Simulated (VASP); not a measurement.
# GaS in VASP: further runs, part 3 of 4

VASP 6.6.1. The steps go on from the part before.

## (5) Phonons, PBE+D3(BJ)

POSCAR

```
GaS
1.0
    3.5877716479     -0.0000000000      0.0000000000
   -1.7938858239      3.1071013875      0.0000000000
    0.0000000000      0.0000000000     30.4000000000
  S               Ga
     4     4
Direct
     0.3333333300000021    0.6666666699999979    0.2962212404455522
     0.3333333300000021    0.6666666699999979    0.4487662662083994
     0.6666666699999979    0.3333333300000021    0.5512337337916006
     0.6666666699999979    0.3333333300000021    0.7037787595544407
     0.6666666699999979    0.3333333300000021    0.3322481120036022
     0.6666666699999979    0.3333333300000021    0.4128696539029565
     0.3333333300000021    0.6666666699999979    0.5871303460970435
     0.3333333300000021    0.6666666699999979    0.6677518879963978
```

INCAR.step1

```
  PREC = Accurate
  ENCUT = 600
  EDIFF = 1E-8
  ISMEAR = 0
  SIGMA = 0.03
  LREAL = F
  LASPH = T
  NELM = 80
  ALGO = Normal
  ISIF = 2
  LWAVE = F
  LCHARG = F
  GGA = PE
  IVDW = 12
  LATTICE_CONSTRAINTS = .TRUE. .TRUE. .FALSE.
  KPAR = 4
  IBRION = 2
  NSW = 40
  EDIFFG = -0.002
```

INCAR.step2

```
  PREC = Accurate
  ENCUT = 600
  EDIFF = 1E-8
  ISMEAR = 0
  SIGMA = 0.03
  LREAL = F
  LASPH = T
  NELM = 80
  ALGO = Normal
  ISIF = 2
  LWAVE = F
  LCHARG = F
  GGA = PE
  IVDW = 12
  LATTICE_CONSTRAINTS = .TRUE. .TRUE. .FALSE.
  KPAR = 4
  IBRION = 6
  NFREE = 2
  POTIM = 0.015
  NSW = 1
```

KPOINTS

```
regular mesh
0
Gamma
  12 12 1
```

Potentials or basis: VASP PAW PBE potentials, release 64 (S, Ga_d).

Launch:

```bash
$ cat potpaw_PBE.64/S/POTCAR potpaw_PBE.64/Ga_d/POTCAR > POTCAR
$ cp INCAR.step1 INCAR
$ mpirun -np 4 vasp_std > vasp.out
$ cp CONTCAR POSCAR
$ cp INCAR.step2 INCAR
$ mpirun -np 4 vasp_std > vasp.out
```

OUTCAR:

```text
PREC = Accurate
   ENCUT = 600
   EDIFF = 1E-8
   ISMEAR = 0
   LREAL = F
   LASPH = T
   NELM = 80
   ISIF = 2
   GGA = PE
   IVDW = 12
   IBRION = 6
   NFREE = 2
   POTIM = 0.015
   NSW = 1
 IVDW          = 12

 ion  position               nearest neighbor table
   1  0.333  0.667  0.296-   5 2.34   5 2.34   5 2.34
   2  0.333  0.667  0.449-   6 2.34   6 2.34   6 2.34
   3  0.667  0.333  0.551-   7 2.34   7 2.34   7 2.34
   4  0.667  0.333  0.704-   8 2.34   8 2.34   8 2.34
   5  0.667  0.333  0.332-   1 2.34   1 2.34   1 2.34   6 2.45
   6  0.667  0.333  0.413-   2 2.34   2 2.34   2 2.34   5 2.45
   7  0.333  0.667  0.587-   3 2.34   3 2.34   3 2.34   8 2.45
   8  0.333  0.667  0.668-   4 2.34   4 2.34   4 2.34   7 2.45

  LATTYP: Found a hexagonal cell.
 ALAT       =     3.5877716479
 C/A-ratio  =     8.4732259975

  Lattice vectors:

 A1 = (   3.5877716479,   0.0000000000,   0.0000000000)
 A2 = (  -1.7938858239,   3.1071013875,   0.0000000000)
 A3 = (   0.0000000000,   0.0000000000,  30.4000000000)

Analysis of symmetry for initial positions (statically):
=====================================================================
 Subroutine PRICEL returns:
 Original cell was already a primitive cell.

 Routine SETGRP: Setting up the symmetry group for a
 hexagonal supercell.

 Subroutine GETGRP returns: Found 12 space group operations
 (whereof 12 operations were pure point group operations)
 out of a pool of 24 trial point group operations.

The static configuration has the point symmetry D_3d.

Analysis of symmetry for dynamics (positions and initial velocities):
=====================================================================
 Subroutine PRICEL returns:
 Original cell was already a primitive cell.

 Routine SETGRP: Setting up the symmetry group for a
 hexagonal supercell.

 Subroutine GETGRP returns: Found 12 space group operations
 (whereof 12 operations were pure point group operations)
 out of a pool of 24 trial point group operations.

The dynamic configuration has the point symmetry D_3d.

 Subroutine INISYM returns: Found 12 space group operations
 (whereof 12 operations are pure point group operations),
 and found     1 'primitive' translations

----------------------------------------------------------------------------------------

                                     Primitive cell

  volume of cell :     338.8861

  direct lattice vectors                    reciprocal lattice vectors
     3.587771648  0.000000000  0.000000000     0.278724539  0.160921688  0.000000000
    -1.793885824  3.107101388  0.000000000     0.000000000  0.321843376  0.000000000
     0.000000000  0.000000000 30.400000000     0.000000000  0.000000000  0.032894737

  length of vectors
     3.587771648  3.587771646 30.400000000     0.321843376  0.321843376  0.032894737

  position of ions in fractional coordinates (direct lattice)
     0.333333330  0.666666670  0.296244905
     0.333333330  0.666666670  0.448749706
     0.666666670  0.333333330  0.551250294
[... 110 lines left out ...]
   IVDW    =    12    specifies the selected vdW correction
   LEPSILON=     F    determine dielectric tensor
   LRPA    =     F    only Hartree local field effects (RPA)
 finite differences with symmetry
 non-spin polarized calculation
 Gauss-broadening in eV      SIGMA  =   0.03
  energy-cutoff  :      600.00
  volume of cell :      338.89
 maximum number of plane-waves:     11373
 NGX is ok and might be reduce to    30
   NGX = 15   NGY = 15   NGZ =121

--------------------------------------- Ionic step        1  -------------------------------------------

 number of electron      75.9999990 magnetization

 Free energy of the ion-electron system (eV)
  ---------------------------------------------------
  ext. energy  EPLUGINS =         0.00000000
  ---------------------------------------------------
  free energy    TOTEN  =       -33.26062137 eV

  energy without entropy =      -33.26062137  energy(sigma->0) =      -33.26062137

------------------------ aborting loop because EDIFF is reached ----------------------------------------

 Edisp (eV)   -1.92583

 E8    (eV) :    -0.8235
[... 123 lines left out ...]
  FREE ENERGIE OF THE ION-ELECTRON SYSTEM (eV)
  ---------------------------------------------------
  free  energy   TOTEN  =       -35.1857149510 eV

  energy  without entropy=      -35.1857149510  energy(sigma->0) =      -35.18571495

[... ionic steps 4 to 14 ...]

--------------------------------------- Ionic step       15  -------------------------------------------

 number of electron      75.9999995 magnetization

------------------------ aborting loop because EDIFF is reached ----------------------------------------
[... 87 lines left out ...]
--------------------------------------- Ionic step       17  -------------------------------------------

 number of electron      75.9999993 magnetization

 Free energy of the ion-electron system (eV)
  ---------------------------------------------------
  ext. energy  EPLUGINS =         0.00000000
  ---------------------------------------------------
  free energy    TOTEN  =       -33.25887466 eV

  energy without entropy =      -33.25887466  energy(sigma->0) =      -33.25887466

 E-fermi :  -0.9509     XC(G=0):  -5.1471

 val. band max:       -1.1260225929   @ k =   0.0833   0.0000   0.0000
 cond. band min:       0.9861919010   @ k =   0.5000   0.0000   0.0000
 fundamental gap:      2.1122144939
 Fermi energy:        -0.9508908652

 k-point     1 :       0.0000    0.0000    0.0000
  band No.  band energies     occupation
      1     -15.6923      2.00000
      2     -15.6575      2.00000
      3     -15.5615      2.00000
      4     -15.5615      2.00000
      5     -15.5313      2.00000
      6     -15.5313      2.00000
[... 940 lines left out ...]
  FREE ENERGIE OF THE ION-ELECTRON SYSTEM (eV)
  ---------------------------------------------------
  free  energy   TOTEN  =       -35.1847353449 eV

  energy  without entropy=      -35.1847353449  energy(sigma->0) =      -35.18473534

 INTERNAL STRAIN TENSORS FROM DISPLACED ATOMS
 ============================================

 INTERNAL STRAIN TENSOR FOR ION    1 for displacements in x,y,z  (eV/Angst):
          X           Y           Z          XY          YZ          ZX
  --------------------------------------------------------------------------------
  x    -0.00000     0.00000    -0.00000    -4.03058     0.00000     8.41743
  y    -4.03058     4.03058    -0.00000     0.00000     8.41744     0.00000
  z     7.44533     7.44533    10.24224     0.00000     0.00000     0.00000

 INTERNAL STRAIN TENSOR FOR ION    8 for displacements in x,y,z  (eV/Angst):
          X           Y           Z          XY          YZ          ZX
  --------------------------------------------------------------------------------
  x    -0.00000     0.00000     0.00000    -4.02286     0.00000     5.25072
  y    -4.02286     4.02286     0.00000     0.00000     5.25073     0.00000
  z     6.97288     6.97288    -7.59016     0.00000     0.00000    -0.00000

 Eigenvectors and eigenvalues of the dynamical matrix
 ----------------------------------------------------

   1 f  =   10.737479 THz    67.465572 2PiTHz  358.163757 cm-1    44.406626 meV
             X         Y         Z           dx          dy          dz
     -0.000000  2.071401  9.005845    -0.000000    0.000000    0.323207
     -0.000000  2.071401 13.641991    -0.000000    0.000000   -0.358437
      1.793886  1.035700 16.758009     0.000000    0.000000    0.358437
      1.793886  1.035700 21.394155     0.000000    0.000000   -0.323207
      1.793886  1.035700 10.100857     0.000000   -0.000000   -0.358173
      1.793886  1.035700 12.550819    -0.000000   -0.000000    0.372521
     -0.000000  2.071401 17.849181    -0.000000   -0.000000   -0.372521
     -0.000000  2.071401 20.299143    -0.000000    0.000000    0.358173
[... 243 lines left out ...]
  24 f/i=    0.010759 THz     0.067602 2PiTHz    0.358885 cm-1     0.044496 meV
             X         Y         Z           dx          dy          dz
     -0.000000  2.071401  9.005845    -0.279093   -0.003316    0.000000
     -0.000000  2.071401 13.641991    -0.281677   -0.003347    0.000000
      1.793886  1.035700 16.758009    -0.281677   -0.003347    0.000000
      1.793886  1.035700 21.394155    -0.279093   -0.003316    0.000000
      1.793886  1.035700 10.100857    -0.411907   -0.004894    0.000000
      1.793886  1.035700 12.550819    -0.415965   -0.004942    0.000000
     -0.000000  2.071401 17.849181    -0.415965   -0.004942    0.000000
     -0.000000  2.071401 20.299143    -0.411907   -0.004894    0.000000

 ELASTIC MODULI CONTR FROM IONIC RELAXATION (kBar)
 Direction    XX          YY          ZZ          XY          YZ          ZX
 --------------------------------------------------------------------------------
 XX        -185.0022    -82.9070   -191.6528     -0.0000      4.1610      0.0000
 YY         -82.9070   -185.0022   -191.6528     -0.0000     -4.1610     -0.0000
 ZZ        -191.6528   -191.6528   -695.5748     -0.0000      0.0000     -0.0000
 XY          -0.0000     -0.0000     -0.0000    -51.0476     -0.0000      4.1611
 YZ           4.1610     -4.1610      0.0000     -0.0000   -261.8390     -0.0000
 ZX           0.0000     -0.0000     -0.0000      4.1611     -0.0000   -261.8386
 --------------------------------------------------------------------------------
```

Run time: 60 min. Hardware: 4 MPI ranks of Intel Xeon 6975P-C (Granite Rapids), shared host; peak memory 1.7 GiB.

Results:

* Highest phonon frequency at Γ, LO-TO splitting left out: 358 cm⁻¹
* Dispersion energy per atom: -0.241 eV

Phonon frequencies in cm⁻¹ (negative: imaginary):
| q point | frequencies |
| --- | --- |
| (0.000, 0.000, 0.000) | 0 0 0 12 12 30 67 67 69 69 176 181 279 279 279 279 284 284 285 285 328 332 357 358 |

(Continued in part 4 of 4.)
